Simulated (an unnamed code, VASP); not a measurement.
# Cross-check of Ga27P26 (V_P) between VASP and the unnamed code

Aim: how closely do two programs agree when they are given the same cell, functional and k mesh? The cell is taken from a series of runs on this material, whose earlier steps may have relaxed, scaled, displaced or heated it; both programs get it as it stands.

Calculated with the unnamed code; plane waves, with VASP 6.6.1 beside it; r2SCAN.

**1. The structure**

The cell holds 53 atoms: 27 Ga and 26 P. Cell: a = 11.565 Å, b = 11.565 Å, c = 11.565 Å, α = 60.0°, β = 60.0°, γ = 60.0°. It derives from GaP (GaP (F-43m)). Nearest the centre at fractional (0.583, 0.583, 0.250): Ga26 at 2.19 Å, Ga23 at 2.45 Å, Ga25 at 2.46 Å, Ga17 at 2.46 Å, P42 at 3.81 Å, P40 at 3.81 Å, P48 at 3.81 Å, P31 at 3.84 Å. The cell carries charge +1.

Structure file:

```
Ga P
1.0
     0.00000    8.17744    8.17744
     8.17744    0.00000    8.17744
     8.17744    8.17744    0.00000
Ga P
27 26
Direct
  0.00012 0.99982 0.99960
  0.99897 0.99871 0.33434
  0.00040 0.00010 0.66706
  0.00084 0.33211 0.99924
  0.00096 0.33378 0.33417
  0.00007 0.33265 0.66680
  0.00095 0.66721 0.00073
  0.99754 0.66701 0.33397
  0.99897 0.66741 0.66564
  0.33249 0.00062 0.99911
  0.33418 0.00061 0.33414
  0.33295 0.99984 0.66680
  0.33378 0.33342 0.00044
  0.33284 0.33248 0.33494
  0.33253 0.33211 0.66753
  0.33282 0.66801 0.99937
  0.32278 0.67084 0.33790
  0.33410 0.66723 0.66757
  0.66751 0.00060 0.00077
  0.66734 0.99728 0.33401
  0.66765 0.99878 0.66560
  0.66827 0.33249 0.99950
  0.67088 0.32358 0.33743
  0.66747 0.33377 0.66763
  0.67124 0.67076 0.98957
  0.66074 0.66030 0.32727
  0.66731 0.66702 0.66418
  0.25054 0.25019 0.25006
  0.24972 0.24948 0.58402
  0.25040 0.25018 0.91708
  0.25193 0.58239 0.24927
  0.25156 0.58205 0.58510
  0.25052 0.58305 0.91715
  0.25161 0.91808 0.24904
  0.24998 0.91661 0.58352
  0.24977 0.91707 0.91644
  0.58270 0.25166 0.24938
  0.58245 0.25141 0.58484
  0.58340 0.25019 0.91721
  0.58336 0.58304 0.57956
  0.58269 0.58237 0.91855
  0.58344 0.91263 0.25001
  0.58292 0.91643 0.58343
  0.58241 0.91803 0.91825
  0.91830 0.25131 0.24914
  0.91686 0.24966 0.58355
  0.91736 0.24946 0.91643
  0.91299 0.58304 0.24998
  0.91673 0.58263 0.58339
  0.91847 0.58201 0.91821
  0.91677 0.91643 0.24956
  0.91695 0.91671 0.58362
  0.91688 0.91657 0.91663
```

**2. The unnamed code: single point, r2SCAN**

The unnamed code runs on its PAW soft_1 files.

A single point takes one fixed geometry, so differences don't come from the geometry; what else differs is listed under the comparison.

input.yaml

```yaml
crystal:
  checkpoint: "../qp1.relax.run"
  host: checkpoint
total_charge: 1
basis:
  ecutwfc: 500
  xc_grid: 2
hamiltonian:
  xc: r2scan
  pseudopotentials: { kind: paw, paw: { folder: soft_1 } }
kpoints:
  mp_grid: { grid: [2, 2, 2], shift: [0.5, 0.5, 0.5] }
scf:
  occupations: { method: fixed }
  max_iter: 80
output:
  forces: true
  charged_corrections:
    epsilon: 10.68
    static_epsilon: 12.72
    defect_position: [0.583333, 0.583333, 0.25]
  eigenvalues: true
  eigenstates: { localisation: true }
checkpoint:
  read: "../qp1.relax.run"
  write: "../qp1.semi.run"
  compress: false
  write_wavefunctions: false
  write_every: 100000
```

Launch:

```sh
$ dft run input.yaml --threads 32 --pin off --max-ram 84787MiB --backend cuda --events-out ev --progress --plain --runs-dir out --max-vram 78GiB
```

Numbers of over 12 decimals in the logs are rounded to 6 here.

Output:

```text
crystal.checkpoint: the structure is that of <dir>, a `relax` run, at its step 7: its result, under r2scan at a charge of 1 e; 53 atoms read, 0 with a starting moment; crystal.structure_sha256 for this input is
Engine: dft, aarch64-unknown-linux-gnu
Pseudopotentials: kind: paw
Pseudopotential: Ga, paw, valence charge 13, recommended cutoff 500 eV (meta_gga), soft_1/Ga.paw
Pseudopotential: P, paw, valence charge 5, recommended cutoff 500 eV (meta_gga), soft_1/P.paw
Functional definition: r2SCAN
  parameter k0 = 0.174
  parameter k1 = 0.065
  parameter a1 = 4.9479
  exchange = r2scan_x(k0 = k0, k1 = k1, a1 = a1)
  correlation = r2scan_c
device memory: the entry about to start is reckoned to put 14.5 GiB on a device that reports 166.6 GiB free (of which the cap on the GPU budget leaves the run 78.0 GiB)
GPU FFT provider: cuFFT
GPU libraries: cuBLAS 13.8.1, cuFFT 12.4.0, cuSOLVER 12.3.2
GPU matrix products: emulated (plane waves: as basis.precision tells), large ones in fixed point in workspaces of 1.00 GiB
Crystal: 53 atoms, lattice volume = 1093.658 Å³
Basis set: ecut = 500 eV, 27725 PW (Γ), exchange–correlation on 180×180×180 points (8 copies of the dense FFT grid, shifted against one another)
Bands: 293, of which v1, the nominal top of the filled ones, is band 240 counted from 1 (239 counted from 0)
Symmetry: 1 space group operations
Space group: P1 (ITA 1), of the structure as read, at distance tolerance 1.0e-4 Å
k-points: 4 of 8 (time reversal used)
Non-local potential: Ga, projectors of the file, l = 0: 2, l = 1: 2, l = 2: 3, l = 3: 1
Non-local potential: P, projectors of the file, l = 0: 2, l = 1: 2, l = 2: 1
PAW form: soft (Blöchl's): semilocal exchange-correlation on the pseudo side does not see the compensation charge
PAW frozen core: Ga, regenerated for the run's functional (the file was generated under x = pbe(κ = 0.804, μ = 0.219515), c = pbe(β = 0.066725))
PAW frozen core: P, regenerated for the run's functional (the file was generated under x = pbe(κ = 0.804, μ = 0.219515), c = pbe(β = 0.066725))
PAW one-centre angular grid: Ga, 590 points (default); XC on 160 Gauss nodes
PAW one-centre angular grid: P, 302 points (default); XC on 160 Gauss nodes
Initial density: read from a saved state, or passed on in memory by an earlier SCF of this step, an earlier step, the calling program or the single point that the run made first
Initial wavefunctions: those read from a saved state, or passed on in memory by an earlier step or the calling program
GPU buffer pool allocated for 729000 grid points (all kernels)
GPU transforms: local potential and band sums: pruned to the plane-wave sphere, on 90×90×90
Functional: x = r2scan, c = r2scan; τ floored in thin density (d = 2e-4 eV/Å³)
SCF iter   1: F=—  HF=-122107.817514 eV  |Δ(HF+E_count)|=         —  Δρ=1.57e-6  dr2=2.89e-8  dr2_τ=2.09e-10  Hψ=2883
preconditioner: auto → Resta (q_TF=auto, 2.378 Å⁻¹)  ε∞=3.9  [insulator: Δε(μ)=1.262 eV  Ē_g=14.520 eV  n_scr=258 (ndim 8)  ℏωp=24.6 eV  f_vac=0.008  ε∞_Penn≈3.9]
SCF iter   2: F=-122107.817514 eV  HF=-122107.817514 eV  |Δ(HF+E_count)|=   1.86e-8  Δρ=1.06e-6  dr2=1.45e-8  dr2_τ=9.38e-11  Hψ=2465
SCF 1 converged in 2 iterations: F = -122107.817514 eV  dr2 = 1.45e-8
  greatest PAW one-centre occupation: 0.993 electrons in one spin orbital (limit 2), on the Ga atom at site 31 (counted from 0), in its partial waves of l = 2
SCF converged after 2 iterations
Free energy (F): -122107.817514 eV
Harris-Foulkes:  -122107.817514 eV  (|F-HF|=1.41e-8)
Internal energy: -122107.817514 eV  (E = F + TS)
E sigma→0 (E₀):  -122107.817514 eV
Fermi energy:    6.490167 eV
--- Per-component energies (eV) ---
  E_band       = -1933.740666
  E_kinetic    = 4772.357389
  E_local      = -45604.351757  (includes V_loc(G=0)·N_el)
  E_nonlocal   = -1632.185474
  E_hartree    = 27609.604710
  E_xc         = -3311.448202
  E_vxc        = -3238.297654  (∫ρ·V_xc dr)
  E_paw        = -68900.109600  (= ΣΔE_a)
  E_vpaw       = -11606.116889  (= ΣTr[D̂ρ^β])
  E_aug_tail   = 0.000836  (compensation charges beyond the density's cutoff)
  E_vtau       = 155.643521  (kinetic-family band-sum trace: ∫τ·v_τ [+ j·A + Jᵃ·Aᵃ] dr)
  E_ewald      = -35021.690755
  E_core_change = -19.994662  (= ΣΔE_core)
  E_smearing   = -0.000000  (= −TS)
  E_closure    = 0.000000  (closes the sum)
  E_deformation_potential = 13.238458  (in the stress; not in F)
  Σ components = -122107.817514   (vs F -122107.817514, Δ=0.00e0)
--- Forces (eV/Å), atoms counted from 1 ---
  atom   1  Ga     0.00106931     0.00105445     0.00029863
  atom   2  P     -0.00239776    -0.00258996    -0.00057080
  atom   3  Ga     0.00146722    -0.00094775    -0.00197767
  atom   4  P     -0.00474331    -0.00259765     0.01291597
  atom   5  Ga    -0.00074999     0.00045416     0.00122992
  atom   6  P      0.00214310     0.00994783     0.00471433
  [... 47 more lines of this table ...]
  max |Σ_I F_I| component: 5.21e-4 eV/Å
--- Charged-cell corrections in eV (Makov–Payne, q = +1.000 e, ε = 10.680 of the electrons, 12.720 with the ions) ---
  F (periodic)     = -122107.817514  (uncorrected; the corrections below are reported, never added to it)
  E_corr1          = +0.188986  (monopole, q²α_M/2εL)
  F Makov-Payne    = n/a  (the rows are of the electrons' constant alone; dft place-levels tells what screens the charge)
  no potential alignment in this run, which stands beside a crystal: run the host's input off dft write-host-input, and read the two finished runs by dft place-levels (neither reads a slab, a wire or a sheet, whose cell leaves a vacuum)
--- Band table (eV) ---
  k-point 0: bands = ["-8.6073", "-8.6055", "-8.6032", "-8.6015", "-8.5953", "-8.5949", "-8.5940", "-8.5916", "-8.5820", "-8.4901", "-8.4881", "-8.4876", "-8.4862", "-8.4794", "-8.4778", "-8.4215", "-
  k-point 1: bands = ["-8.6063", "-8.6052", "-8.6028", "-8.6024", "-8.5960", "-8.5949", "-8.5944", "-8.5912", "-8.5818", "-8.4902", "-8.4883", "-8.4874", "-8.4860", "-8.4793", "-8.4778", "-8.4217", "-
  k-point 2: bands = ["-8.6073", "-8.6048", "-8.6029", "-8.6014", "-8.5957", "-8.5950", "-8.5946", "-8.5917", "-8.5817", "-8.4901", "-8.4881", "-8.4875", "-8.4863", "-8.4794", "-8.4777", "-8.4216", "-
  k-point 3: bands = ["-8.6060", "-8.6053", "-8.6031", "-8.6024", "-8.5959", "-8.5949", "-8.5946", "-8.5911", "-8.5818", "-8.4902", "-8.4883", "-8.4873", "-8.4860", "-8.4793", "-8.4778", "-8.4217", "-
```

Run time: 3.2 s. Hardware: 1 × NVIDIA GB200 (shared by up to 2 runs) with 32 threads of Arm Neoverse V2, shared host; peak memory 2 GiB.

**3. VASP: single point, r2SCAN**

The same cell, functional and mesh now go to VASP, with its own data sets.

Lines of VASP's logs that name or quote its potential files are left out.

INCAR

```
SYSTEM = Ga27P26
PREC = Accurate
ENCUT = 440
EDIFF = 1E-06
NELM = 120
ISMEAR = 0
SIGMA = 0.01
LREAL = Auto
ALGO = Normal
METAGGA = R2SCAN
LASPH = .TRUE.
NELECT = 480
NBANDS = 280
LORBIT = 11
LWAVE = .FALSE.
LCHARG = .FALSE.
ISIF = 2
ISYM = 0
GGA_COMPAT = .FALSE.
EFERMI = MIDGAP
LMIXTAU = .TRUE.
KPAR = 4
```

POSCAR

```
Ga27P26
1.0
    0.0000000000      8.1774375000      8.1774375000
    8.1774375000      0.0000000000      8.1774375000
    8.1774375000      8.1774375000      0.0000000000
Ga P
27 26
Direct
    0.0001200000      0.9998200000      0.9996000000
    0.9989700000      0.9987100000      0.3343400000
    0.0004000000      0.0001000000      0.6670600000
    0.0008400000      0.3321100000      0.9992400000
    0.0009600000      0.3337800000      0.3341700000
    0.0000700000      0.3326500000      0.6668000000
    0.0009500000      0.6672100000      0.0007300000
    0.9975400000      0.6670100000      0.3339700000
    0.9989700000      0.6674100000      0.6656400000
    0.3324900000      0.0006200000      0.9991100000
    0.3341800000      0.0006100000      0.3341400000
    0.3329500000      0.9998400000      0.6668000000
    0.3337800000      0.3334200000      0.0004400000
    0.3328400000      0.3324800000      0.3349400000
    0.3325300000      0.3321100000      0.6675300000
    0.3328200000      0.6680100000      0.9993700000
    0.3227800000      0.6708400000      0.3379000000
    0.3341000000      0.6672300000      0.6675700000
    0.6675100000      0.0006000000      0.0007700000
    0.6673400000      0.9972800000      0.3340100000
    0.6676500000      0.9987800000      0.6656000000
    0.6682700000      0.3324900000      0.9995000000
    0.6708800000      0.3235800000      0.3374300000
    0.6674700000      0.3337700000      0.6676300000
    0.6712400000      0.6707600000      0.9895700000
    0.6607400000      0.6603000000      0.3272700000
    0.6673100000      0.6670200000      0.6641800000
    0.2505400000      0.2501900000      0.2500600000
    0.2497200000      0.2494800000      0.5840200000
    0.2504000000      0.2501800000      0.9170800000
    0.2519300000      0.5823900000      0.2492700000
    0.2515600000      0.5820500000      0.5851000000
    0.2505200000      0.5830500000      0.9171500000
    0.2516100000      0.9180800000      0.2490400000
    0.2499800000      0.9166100000      0.5835200000
    0.2497700000      0.9170700000      0.9164400000
    0.5827000000      0.2516600000      0.2493800000
    0.5824500000      0.2514100000      0.5848400000
    0.5834000000      0.2501900000      0.9172100000
    0.5833600000      0.5830400000      0.5795600000
    0.5826900000      0.5823700000      0.9185500000
    0.5834400000      0.9126300000      0.2500100000
    0.5829200000      0.9164300000      0.5834300000
    0.5824100000      0.9180300000      0.9182500000
    0.9183000000      0.2513100000      0.2491400000
    0.9168600000      0.2496600000      0.5835500000
    0.9173600000      0.2494600000      0.9164300000
    0.9129900000      0.5830400000      0.2499800000
    0.9167300000      0.5826300000      0.5833900000
    0.9184700000      0.5820100000      0.9182100000
    0.9167700000      0.9164300000      0.2495600000
    0.9169500000      0.9167100000      0.5836200000
    0.9168800000      0.9165700000      0.9166300000
```

KPOINTS

```
Points of the shifted mesh
8
Reciprocal
 0.2500000000  0.2500000000  0.2500000000 1
 0.2500000000  0.2500000000  0.7500000000 1
 0.2500000000  0.7500000000  0.2500000000 1
 0.2500000000  0.7500000000  0.7500000000 1
 0.7500000000  0.2500000000  0.2500000000 1
 0.7500000000  0.2500000000  0.7500000000 1
 0.7500000000  0.7500000000  0.2500000000 1
 0.7500000000  0.7500000000  0.7500000000 1
```

Potentials, in the order of the species: Ga_d and P (PBE family, release 64).

Launch:

```sh
$ mpirun -np 8 vasp_std
```

Output:

```text
[banner, memory and clock lines left out]
running    8 mpi-ranks, on    1 nodes
[...]
|                                                                             |
|           W    W    AA    RRRRR   N    N  II  N    N   GGGG   !!!           |
|           W    W   A  A   R    R  NN   N  II  NN   N  G    G  !!!           |
|           W    W  A    A  R    R  N N  N  II  N N  N  G       !!!           |
|           W WW W  AAAAAA  RRRRR   N  N N  II  N  N N  G  GGG   !            |
|           WW  WW  A    A  R   R   N   NN  II  N   NN  G    G                |
|           W    W  A    A  R    R  N    N  II  N    N   GGGG   !!!           |
|                                                                             |
|     For optimal performance we recommend to set                             |
|       NCORE = 2 up to number-of-cores-per-socket                            |
|     NCORE specifies how many cores store one orbital (NPAR=cpu/NCORE).      |
|     This setting can greatly improve the performance of VASP for DFT.       |
[...]
DAV:   5    -0.631960671365E+03   -0.94756E+01   -0.94166E+01  6552   0.202E+01BRMIX: very serious problems
 the old and the new charge density differ
 old charge density:   481.00000 new  480.00000
BRMIX: very serious problems
 the old and the new charge density differ
 old charge density:   481.00000 new  480.00000
BRMIX: very serious problems
 the old and the new charge density differ
 old charge density:   481.00000 new  480.00000
BRMIX: very serious problems
 the old and the new charge density differ
 old charge density:   481.00000 new  480.00000
    0.257E+01
DAV:   6    -0.604882767031E+03    0.27078E+02   -0.19372E+01  6400   0.218E+01    0.159E+01
DAV:   7    -0.558851487898E+03    0.46031E+02   -0.96046E+00  4688   0.710E+00    0.590E+00
DAV:   8    -0.572941292952E+03   -0.14090E+02   -0.11508E+01  4800   0.813E+00    0.208E+00
DAV:   9    -0.571830664817E+03    0.11106E+01   -0.14844E+00  5448   0.473E+00    0.202E+00
[...]
DAV:  21    -0.571879930201E+03   -0.65380E-04   -0.97002E-05  4704   0.370E-02    0.270E-02
DAV:  22    -0.571879987847E+03   -0.57645E-04   -0.26979E-05  4904   0.356E-02    0.164E-02
DAV:  23    -0.571879986925E+03    0.92129E-06   -0.42277E-06  3712   0.129E-02
   1 F= -.57187999E+03 E0= -.57187999E+03  d E =0.000000E+00
```

Parts of OUTCAR (step 3):

```text
  Total      -13.4727453    -13.4599915    -13.4954605     -1.3400449     -1.3582936     -1.4365496
  in kB      -19.7371747    -19.7184907    -19.7704518     -1.9631262     -1.9898600     -2.1045029
  external PRESSURE =     -19.7420391 kB  Pullay stress =       0.0000000 kB

 POSITION                                       TOTAL-FORCE (eV/Angst)
 -----------------------------------------------------------------------------------
     16.35013      8.17515      8.17695         0.005076      0.002842      0.001012
     10.90093     10.90306     16.33590        -0.004514     -0.007541      0.006174
      5.45566      5.45811      0.00409         0.005824      0.005440     -0.000272
     10.88703      8.17809      2.72268        -0.003432      0.000343     -0.008382
      5.46212      2.74050      2.73732         0.007511      0.003031     -0.003319
      8.17294      5.45329      2.72080         0.001726      0.007387     -0.003334
      5.46204      0.01374      5.46384         0.002768     -0.008770      0.000013
      8.18545     10.88834     13.61175         0.003177      0.005093      0.007922
     10.90093     13.61224     13.62672        -0.008640     -0.008932      0.005813
      8.17523     10.88908      2.72399        -0.000543     -0.002177     -0.011115
      2.73740      5.46515      2.73772         0.000952      0.006681     -0.002955
     13.62884      8.17539     10.89881         0.005800     -0.000607     -0.005295
      2.73012      2.73306      5.45599        -0.001895      0.001786      0.011925
      5.45779      5.46073      5.44061         0.005901      0.004466     -0.007268
[...]
-----------------------------------------------------------------------------------
    total drift:                                0.008913     -0.005728      0.008505

  FREE ENERGIE OF THE ION-ELECTRON SYSTEM (eV)
  ---------------------------------------------------
  free  energy   TOTEN  =      -571.8799869253 eV

  energy  without entropy=     -571.8799869253  energy(sigma->0) =     -571.87998693

[... 2 further parts left out ...]
```

The cell is charged against a uniform background.

The run ends at a pressure of -1.97 GPa, with forces up to 0.022 eV/Å.

**4. Side by side**

Known differences besides the potentials themselves: VASP keeps PBE cores, the unnamed code makes them for the functional; fixed occupations in the unnamed code, narrow Gaussian smearing in VASP; the cutoff is 500 eV in the unnamed code and 440 eV in VASP (PREC = Accurate, projectors in real space). Total energies have different zeros and are not compared.

Both answers:

| quantity | unnamed code | VASP | difference |
| --- | --- | --- | --- |
| gap on the k mesh (eV) | 1.262 | 1.259 | +0.004 |

The largest component of a force difference here is 10 meV/Å. A gap on the mesh is an upper bound, since the band edges may lie between its points. The cell carries a charge of +1 e against a uniform background, so its pressure also hangs on how the neutralising background is counted, and in a defect's cell a gap may be the spacing between its levels.

**5. What came out**

```json
{
 "difference in gap on the k mesh (single point, r2SCAN)": "0.0036 eV"
}
```

What this shows: The difference in gap on the k mesh is 0.0036 eV (single point, r2SCAN), within the 0.08 eV picked in this series as the mark of a large difference. Such differences can come from data sets, numerical settings and the points named under the comparisons, not from the functional's error against experiment.

[Lines on the potential files, build, host, timing and source positions are cut from VASP's logs without a mark.]

[Logs are printed without paths, hosts, clocks, repeated set-up lines and the standing remarks that a program may print on its own settings, such as how far it seeks lower states.]

[Hosts, paths, dates, database ids (printed as entryN), source tags and the programs' standing remarks are cut or masked in the printed files.]

[VASP runs that did not converge can be left out without a line of their own.]
